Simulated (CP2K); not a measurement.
# GaCuSe2 (I-42d) in CP2K: settings compared

One crystal, GaCuSe2, is run at these levels: PBEsol, LDA, r2SCAN, PBE; tasks: band structure.

Everything below comes from runs of CP2K 2026.2. Logs are shortened: lines on timing, memory, paths and dates and some standing lists are left out, and cuts for length are marked.

**The experiment to reproduce.**

From “Growth and anisotropy of transport properties of CuGaSe2 single crystals”, 2018, pmc:6251020, for a bulk crystal of GaCuSe2: band gap 1.72 eV.

How close the calculation comes is told below.

### Step 1. The structure

It takes space group I-42d (No. 122, tetragonal). Conventional cell: a = 5.619 Å, b = 5.619 Å, c = 11.026 Å, α = 90.00°, β = 90.00°, γ = 90.00°. Se (site symmetry 2) has 2 Ga at 2.42 Å and 2 Cu at 2.42 Å as nearest neighbours. Ga (site symmetry -4) is surrounded by 4 Se at 2.42 Å. Around Cu (site symmetry -4) lie 4 Se at 2.42 Å.

### Step 2. Band structure, PBEsol

Input file gacuse2_bands.inp:

```
&GLOBAL
  PROJECT gacuse2_bands
  RUN_TYPE ENERGY_FORCE
  PRINT_LEVEL LOW
&END GLOBAL
&FORCE_EVAL
  METHOD QS
  STRESS_TENSOR ANALYTICAL
  &DFT
    BASIS_SET_FILE_NAME BASIS_MOLOPT_UZH
    POTENTIAL_FILE_NAME POTENTIAL_UZH
    &MGRID
      CUTOFF 450
      REL_CUTOFF 60
      NGRIDS 5
    &END MGRID
    &QS
      METHOD GPW
      EPS_DEFAULT 1.0E-9
    &END QS
    &KPOINTS
      SCHEME MONKHORST-PACK 7 7 7
      GAMMA_CENTERED T
      SYMMETRY T
      SYMMETRY_BACKEND SPGLIB
    &END KPOINTS
    &SCF
      SCF_GUESS ATOMIC
      EPS_SCF 1.0E-6
      MAX_SCF 100
      ADDED_MOS 28
      CHOLESKY OFF
      EPS_EIGVAL 1.0E-7
      &DIAGONALIZATION ON
        ALGORITHM STANDARD
      &END DIAGONALIZATION
      &MIXING ON
        METHOD BROYDEN_MIXING
        ALPHA 0.4
        BETA 1.5
        NBUFFER 8
      &END MIXING
      &SMEAR ON
        METHOD FERMI_DIRAC
        ELECTRONIC_TEMPERATURE [K] 1160.452
      &END SMEAR
    &END SCF
    &XC
      &XC_FUNCTIONAL
        &GGA_X_PBE_SOL
        &END GGA_X_PBE_SOL
        &GGA_C_PBE_SOL
        &END GGA_C_PBE_SOL
      &END XC_FUNCTIONAL
    &END XC
    &PRINT
      &KPOINTS ON
      &END KPOINTS
      &MULLIKEN ON
      &END MULLIKEN
      &MO ON
        ENERGIES T
        OCCUPATION_NUMBERS T
        &EACH
          QS_SCF 0
        &END EACH
        ADD_LAST NUMERIC
      &END MO
      &LOWDIN ON
      &END LOWDIN
      &HIRSHFELD ON
        SHAPE_FUNCTION DENSITY
      &END HIRSHFELD
      &BAND_STRUCTURE
        FILE_NAME bands.bs
        ADDED_MOS 4
        &KPOINT_SET
          UNITS B_VECTOR
          NPOINTS 6
          SPECIAL_POINT GAMMA 0.00000000 0.00000000 0.00000000
          SPECIAL_POINT X 0.00000000 0.00000000 0.50000000
          SPECIAL_POINT Y -0.12985765 0.12985765 0.50000000
          SPECIAL_POINT S -0.31492883 0.31492883 0.31492883
          SPECIAL_POINT GAMMA 0.00000000 0.00000000 0.00000000
          SPECIAL_POINT Z 0.50000000 0.50000000 -0.50000000
          SPECIAL_POINT S1 0.31492883 0.68507117 -0.31492883
          SPECIAL_POINT N 0.00000000 0.50000000 0.00000000
          SPECIAL_POINT P 0.25000000 0.25000000 0.25000000
          SPECIAL_POINT Y1 0.50000000 0.50000000 -0.12985765
          SPECIAL_POINT Z 0.50000000 0.50000000 -0.50000000
        &END KPOINT_SET
        &KPOINT_SET
          UNITS B_VECTOR
          NPOINTS 6
          SPECIAL_POINT X 0.00000000 0.00000000 0.50000000
          SPECIAL_POINT P 0.25000000 0.25000000 0.25000000
        &END KPOINT_SET
      &END BAND_STRUCTURE
    &END PRINT
  &END DFT
  &SUBSYS
    &CELL
      ABC 6.7956097155 6.7956097155 6.7956097155
      ALPHA_BETA_GAMMA 131.1582694056 131.1582694058 71.5617425366
      PERIODIC XYZ
    &END CELL
    &COORD
      Se  2.1942245362 4.0272248372 0.0024634483
      Se  5.5920293939 4.0272248372 1.9841884088
      Se  0.0420110831 -2.4155355043 3.9708402659
      Se  1.1166774638 0.8078431612 1.9891153054
      Ga  1.0746663807 3.2233786656 1.9866518571
      Ga  4.4724712384 3.2233786655 0.0000000000
      Cu  3.3978048578 0.0000000000 1.9866518571
      Cu  0.0000000000 0.0000000000 0.0000000000
    &END COORD
    &KIND Se
      BASIS_SET TZVP-MOLOPT-PBE-GTH-q6
      POTENTIAL GTH-PBE-q6
    &END KIND
    &KIND Ga
      BASIS_SET TZVP-MOLOPT-PBE-GTH-q13
      POTENTIAL GTH-PBE-q13
    &END KIND
    &KIND Cu
      BASIS_SET TZVP-MOLOPT-PBE-GTH-q11
      POTENTIAL GTH-PBE-q11
    &END KIND
    &PRINT
      &ATOMIC_COORDINATES ON
      &END ATOMIC_COORDINATES
      &CELL ON
      &END CELL
    &END PRINT
  &END SUBSYS
  &PRINT
    &FORCES ON
    &END FORCES
    &STRESS_TENSOR ON
    &END STRESS_TENSOR
  &END PRINT
&END FORCE_EVAL
```

Potentials or basis: POTENTIAL_UZH Se GTH-PBE-q6, Ga GTH-PBE-q13, Cu GTH-PBE-q11; TZVP-MOLOPT-PBE-GTH basis.

On the command line:

```
$ OMP_NUM_THREADS=1 mpirun -n 3 cp2k.psmp -i gacuse2_bands.inp -o gacuse2_bands.out
```

gacuse2_bands.out:

```text

 CP2K| version string:                                       CP2K version 2026.2
 CP2K| Input file name                                         gacuse2_bands.inp

 GLOBAL| Force Environment number                                              1
 GLOBAL| Basis set file name                                    BASIS_MOLOPT_UZH
 GLOBAL| Potential file name                                       POTENTIAL_UZH
 GLOBAL| MM Potential file name                                     MM_POTENTIAL
 GLOBAL| Coordinate file name                                      __STD_INPUT__
 GLOBAL| Method name                                                        CP2K
 GLOBAL| Project name                                              gacuse2_bands
 GLOBAL| Run type                                                   ENERGY_FORCE
 GLOBAL| FFT library                                                       FFTW3
 GLOBAL| Diagonalization library                                       ScaLAPACK
 GLOBAL| Cholesky decomposition library                                ScaLAPACK
 GLOBAL| DGEMM library                                                      BLAS
 GLOBAL| Direct generalized diagonalization requested                          F
 GLOBAL| Matrix multiplication library                                 ScaLAPACK
 GLOBAL| Global print level                                                  LOW
 GLOBAL| Total number of message passing processes                             3
 GLOBAL| Number of threads for this process                                    1
 GLOBAL| CPU model name                                                  UNKNOWN

 CELL| Volume [angstrom^3]:                                           174.069032
 CELL| Vector a [angstrom]:       6.796     0.000     0.000   |a| =     6.795610
 CELL| Vector b [angstrom]:       2.149     6.447     0.000   |b| =     6.795610
 CELL| Vector c [angstrom]:      -4.472    -3.223     3.973   |c| =     6.795610
 CELL| Angle (b,c), alpha [degree]:                                   131.158269
 CELL| Angle (a,c), beta  [degree]:                                   131.158269
 CELL| Angle (a,b), gamma [degree]:                                    71.561743
 CELL| Numerically orthorhombic:                                              NO
 CELL| Periodicity                                                           XYZ

 CELL_REF| Volume [angstrom^3]:                                       174.069032
 CELL_REF| Vector a [angstrom     6.796     0.000     0.000   |a| =     6.795610
 CELL_REF| Vector b [angstrom     2.149     6.447     0.000   |b| =     6.795610
 CELL_REF| Vector c [angstrom    -4.472    -3.223     3.973   |c| =     6.795610
 CELL_REF| Angle (b,c), alpha [degree]:                               131.158269
 CELL_REF| Angle (a,c), beta  [degree]:                               131.158269
 CELL_REF| Angle (a,b), gamma [degree]:                                71.561743
 CELL_REF| Numerically orthorhombic:                                          NO
 CELL_REF| Periodicity                                                       XYZ

 GENERATE|  Preliminary Number of Bonds generated:                             0
 GENERATE|  Achieved consistency in connectivity generation.

 *******************************************************************************
 *******************************************************************************
 **            Copyright (C) by CP2K developers group (2000-2026)             **
 *******************************************************************************

 TOTAL NUMBERS AND MAXIMUM NUMBERS

  Total number of            - Atomic kinds:                                   3
                             - Atoms:                                          8
                             - Shell sets:                                     8
                             - Shells:                                        68
                             - Primitive Cartesian functions:                 40
                             - Cartesian basis functions:                    232
                             - Spherical basis functions:                    204

  Maximum angular momentum of the orbital basis functions:                     3

 MODULE QUICKSTEP: ATOMIC COORDINATES IN ANGSTROM

   Atom Kind Element         X             Y             Z       Z(eff)     Mass
      1    1 Se   34      2.194225      4.027225      0.002463   6.0000  78.9600
      2    1 Se   34      5.592029      4.027225      1.984188   6.0000  78.9600
[... 135 lines left out ...]

 MO| EIGENVALUES AND OCCUPATION NUMBERS FOR K POINT 1
 MO|
 MO|  Index      Eigenvalue [a.u.]        Eigenvalue [eV]             Occupation
 MO|      1              -0.410201             -11.162139               2.000000
 MO|      2              -0.410138             -11.160433               2.000000
 MO|      3              -0.408158             -11.106539               2.000000
 MO|      4              -0.407054             -11.076497               2.000000
 MO|      5              -0.402837             -10.961761               2.000000
 MO|      6              -0.402822             -10.961350               2.000000
[... 966 lines left out ...]
 MO|     63               0.697984              18.993119               0.000000
 MO|     64               0.705640              19.201444               0.000000
 MO| Sum:                                                              71.999246
 MO| E(Fermi):            0.169386 a.u.          4.609235 eV

 [... the levels of further k-points ...]

 !-----------------------------------------------------------------------------!
                     Mulliken Population Analysis

 #  Atom  Element  Kind  Atomic population                           Net charge
       1     Se       1          5.826900                              0.173100
       2     Se       1          5.826894                              0.173106
       3     Se       1          5.826894                              0.173106
       4     Se       1          5.826900                              0.173100
       5     Ga       2         13.328295                             -0.328295
       6     Ga       2         13.328300                             -0.328300
       7     Cu       3         11.017913                             -0.017913
       8     Cu       3         11.017904                             -0.017904
 # Total charge                             72.000000                 -0.000000

 !-----------------------------------------------------------------------------!

 !-----------------------------------------------------------------------------!
                           Hirshfeld Charges

  #Atom  Element  Kind  Ref Charge     Population                    Net charge
      1       Se     1       6.000          6.047                        -0.047
      2       Se     1       6.000          6.047                        -0.047
      3       Se     1       6.000          6.047                        -0.047
      4       Se     1       6.000          6.047                        -0.047
      5       Ga     2      13.000         12.817                         0.183
      6       Ga     2      13.000         12.817                         0.183
      7       Cu     3      11.000         11.088                        -0.088
      8       Cu     3      11.000         11.088                        -0.088

  Total Charge                                                           -0.000
 !-----------------------------------------------------------------------------!

 LOWDIN POPULATION ANALYSIS

 #  Atom  Element  Kind  Atomic population                           Net charge
       1     Se       1          4.547537                              1.452463
       2     Se       1          4.553023                              1.446977
       3     Se       1          4.546724                              1.453276
       4     Se       1          4.541341                              1.458659
       5     Ga       2         14.140776                             -1.140776
       6     Ga       2         14.143379                             -1.143379
       7     Cu       3         12.763923                             -1.763923
       8     Cu       3         12.763297                             -1.763297
 # Total charge                             72.000000                 -0.000000

 KPOINTS| Band Structure Calculation
 KPOINTS| Number of k-point sets                                               2
 KPOINTS| Number of added MOs/bands                                            4
 KPOINTS| Number of k-points in set    1                                      61
 KPOINTS| In units of b-vector [2pi/Bohr]
 KPOINTS| Special point     1       GAMMA     0.000000     0.000000     0.000000
 KPOINTS| Special point     2           X     0.000000     0.000000     0.500000
 KPOINTS| Special point     3           Y    -0.129858     0.129858     0.500000
 KPOINTS| Special point     4           S    -0.314929     0.314929     0.314929
 KPOINTS| Special point     5       GAMMA     0.000000     0.000000     0.000000
 KPOINTS| Special point     6           Z     0.500000     0.500000    -0.500000
 KPOINTS| Special point     7          S1     0.314929     0.685071    -0.314929
 KPOINTS| Special point     8           N     0.000000     0.500000     0.000000
 KPOINTS| Special point     9           P     0.250000     0.250000     0.250000
 KPOINTS| Special point    10          Y1     0.500000     0.500000    -0.129858
 KPOINTS| Special point    11           Z     0.500000     0.500000    -0.500000
 KPOINTS| Number of k-points in set    2                                       7
 KPOINTS| In units of b-vector [2pi/Bohr]
 KPOINTS| Special point     1           X     0.000000     0.000000     0.500000
 KPOINTS| Special point     2           P     0.250000     0.250000     0.250000

 ENERGY| Total FORCE_EVAL ( QS ) energy [hartree]           -281.972945970963622

 FORCES| Atomic forces [hartree/bohr]
 FORCES|   Atom     x               y               z               |f|
 FORCES|      1 -4.31253679E-03  5.97472971E-03 -7.40085827E-03   1.04435660E-02
 FORCES|      2 -4.30568725E-03  5.98124677E-03  7.36508408E-03   1.04191516E-02
 FORCES|      3  4.31067185E-03 -5.97652808E-03  7.36668920E-03   1.04196396E-02
 FORCES|      4  4.30595853E-03 -5.98161686E-03 -7.39926498E-03   1.04436651E-02
 FORCES|      5  3.27519619E-05  3.95856292E-05 -2.20770875E-04   2.26670449E-04
 FORCES|      6  4.75612591E-05  1.89061499E-05 -2.05377378E-04   2.11658648E-04
 FORCES|      7  4.95518568E-06 -1.99462479E-06 -1.41380995E-06   5.52550919E-06
 FORCES|      8  1.06610592E-06  6.58147244E-06  3.12196159E-06   7.36199738E-06
 FORCES| Sum     8.47408606E-05  6.09101656E-05 -4.92790065E-04
 FORCES| Total atomic force                                       5.03719276E-04

 STRESS| Analytical stress tensor [bar]
 STRESS|                        x                   y                   z
 STRESS|      x        1.00388449750E+04   1.89940238076E+03  -7.48914057413E+02
 STRESS|      y        1.89940238076E+03   8.77347214812E+03  -5.39765951797E+02
 STRESS|      z       -7.48914057413E+02  -5.39765951797E+02   7.14631846391E+03
 STRESS| 1/3 Trace                                             8.65287852901E+03
 STRESS| Determinant                                           5.97323815056E+11

 STRESS| Eigenvectors and eigenvalues of the analytical stress tensor [bar]
 STRESS|                        1                   2                   3
 STRESS| Eigenvalues   6.95494673876E+03   7.40415421848E+03   1.15995346298E+04
 STRESS|      x           0.164804196566     -0.584750714839      0.794296026862
 STRESS|      y           0.118502305232      0.811213006576      0.572617378025
 STRESS|      z           0.979181689192      0.000243836705     -0.202985615487
```

Run time: 87 s. Hardware: 3 MPI ranks of Arm Neoverse V1, shared host.

Results:

* Free energy: -7672.8741 eV
* Pressure: 0.9 GPa
* Largest force: 0.537 eV/Å
* Band gap on the k mesh: none (metal or under the smearing width)
* Mulliken charges: Se +0.17; Ga -0.33; Cu -0.02 e
* Hirshfeld charges: Se -0.05; Ga +0.18; Cu -0.09 e

Forces in eV/Å, atoms in the order of the input:
```
Se  -0.222  0.307 -0.381
Se  -0.221  0.308  0.379
Se   0.222 -0.307  0.379
Se   0.221 -0.308 -0.380
Ga   0.002  0.002 -0.011
Ga   0.002  0.001 -0.011
Cu   0.000  0.000  0.000
Cu   0.000  0.000  0.000
```

Levels at the corners of the path, in eV from the Fermi level:
```csv
point,band 33,band 34,band 35,band 36,band 37,band 38,band 39,band 40
Γ,-1.83,-0.38,-0.38,-0.25,-0.21,1.48,1.91,3.62
X,-1.09,-1.09,-0.77,-0.77,0.78,0.78,2.91,2.91
Y,-1.13,-1.13,-0.98,-0.98,1.08,1.08,3.45,3.45
S,-1.71,-1.48,-1.02,-0.83,1.61,2.06,2.10,3.07
Γ,-1.83,-0.38,-0.38,-0.25,-0.21,1.48,1.91,3.62
Z,-1.53,-1.53,-1.19,-1.19,1.53,1.53,1.54,1.54
S1,-1.71,-1.48,-1.02,-0.83,1.61,2.06,2.10,3.07
N,-1.63,-1.51,-1.39,-0.84,1.86,2.24,2.83,3.75
P,-1.13,-1.13,-0.96,-0.96,1.27,1.27,2.61,2.61
Y1,-1.13,-1.13,-0.98,-0.98,1.08,1.08,3.45,3.45
Z,-1.53,-1.53,-1.19,-1.19,1.53,1.53,1.54,1.54
X,-1.09,-1.09,-0.77,-0.77,0.78,0.78,2.91,2.91
P,-1.13,-1.13,-0.96,-0.96,1.27,1.27,2.61,2.61
```

Caveat: Mulliken charges move with the basis; the potentials were made for another functional, which shifts forces and pressure; the basis of atomic orbitals isn't converged, which shifts pressures, moduli and gaps; the run has no spin polarisation.

[end of part 1 of 3]
